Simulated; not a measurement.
**Relaxation of NbPd$_{3}$**

Method: DFT PBEsol, scalar-relativistic, plane waves, PAW. (420 eV cutoff, 10×10×6 k-mesh, Gaussian smearing of 0.10 eV, no spin polarisation)

What was changed: biaxial strain in the a-b plane, c and atoms relaxed: -2.0 %.

Command:

```bash
dft run input.yaml --threads 1 --pin off --max-ram 2560MiB --backend cpu --events-out ev --progress --plain --runs-dir out
```

Input:

```yaml
crystal:
  lattice:
    - [3.7999082871, 0.0, 0.0]
    - [0.0, 3.7999082871, 0.0]
    - [0.0, 0.0, 8.0615867214]
  atoms:
    - { symbol: Nb, position: [0.0, 0.0, 0.0] }
    - { symbol: Nb, position: [0.5, 0.5, 0.5] }
    - { symbol: Pd, position: [0.0, 0.5, 0.25] }
    - { symbol: Pd, position: [0.5, 0.0, 0.25] }
    - { symbol: Pd, position: [0.5, 0.5, 0.0] }
    - { symbol: Pd, position: [0.5, 0.0, 0.75] }
    - { symbol: Pd, position: [0.0, 0.5, 0.75] }
    - { symbol: Pd, position: [0.0, 0.0, 0.5] }
basis:
  ecutwfc: 420
kpoints:
  mp_grid: { grid: [10, 10, 6] }
hamiltonian:
  xc: pbesol
scf:
  occupations: { method: gaussian, width: 0.1 }
output:
  forces: true
  stress: true
  eigenvalues: true
relax:
  adjacent_minimum: "off"
  f_tol: 0.008
  max_steps: 40
  cell: { stress_tol: 0.015, fix: [a, b, gamma] }
```

F is the free energy. Steps run on the plane waves of an earlier cell, but the last one, and at times one on the way, on a freshly chosen basis, so a repeated geometry can differ a little in energy. The held parts of the cell keep their stress, so P needn't end at zero.

Steps:

```
step F − F(1) (eV) largest force component (eV/Å) V (Å³/atom) P (GPa)
   1         0.0000                           0.000       14.550     7.06
   2        -0.0014                           0.000       14.792     3.08
   3        -0.0094                           0.000       14.680     4.86
   4        -0.0094                           0.000       14.677     4.93
   5        -0.0097                           0.000       14.677     4.92
```

Relaxed structure:

```cif
data_structure
_symmetry_space_group_name_H-M 'P 1'
_symmetry_Int_Tables_number 1
_cell_length_a 3.7999
_cell_length_b 3.7999
_cell_length_c 8.1315
_cell_angle_alpha 90.000
_cell_angle_beta 90.000
_cell_angle_gamma 90.000
_cell_volume 117.41
loop_
_atom_site_label
_atom_site_type_symbol
_atom_site_fract_x
_atom_site_fract_y
_atom_site_fract_z
_atom_site_occupancy
Nb1 Nb 0.00000 0.00000 0.00000 1
Nb2 Nb 0.50000 0.50000 0.50000 1
Pd1 Pd 0.00000 0.50000 0.25000 1
Pd2 Pd 0.50000 0.00000 0.25000 1
Pd3 Pd 0.50000 0.50000 0.00000 1
Pd4 Pd 0.50000 0.00000 0.75000 1
Pd5 Pd 0.00000 0.50000 0.75000 1
Pd6 Pd 0.00000 0.00000 0.50000 1
```

It takes space group I4/mmm (No. 139, tetragonal). Conventional cell: a = 3.800 Å, b = 3.800 Å, c = 8.131 Å, α = 90.00°, β = 90.00°, γ = 90.00°. Nb (site symmetry 4/mmm) is surrounded by 12 Pd at 2.69 to 2.78 Å. Pd (site symmetry -4m2) has 8 Pd at 2.69 to 2.78 Å and 4 Nb at 2.78 Å as nearest neighbours. Pd (site symmetry 4/mmm) has 4 Nb at 2.69 Å and 8 Pd at 2.78 Å as nearest neighbours.

The run converged. The run took 4 min on 1 thread of Arm Neoverse V1, with other jobs on the host, peak memory 0.78 GiB.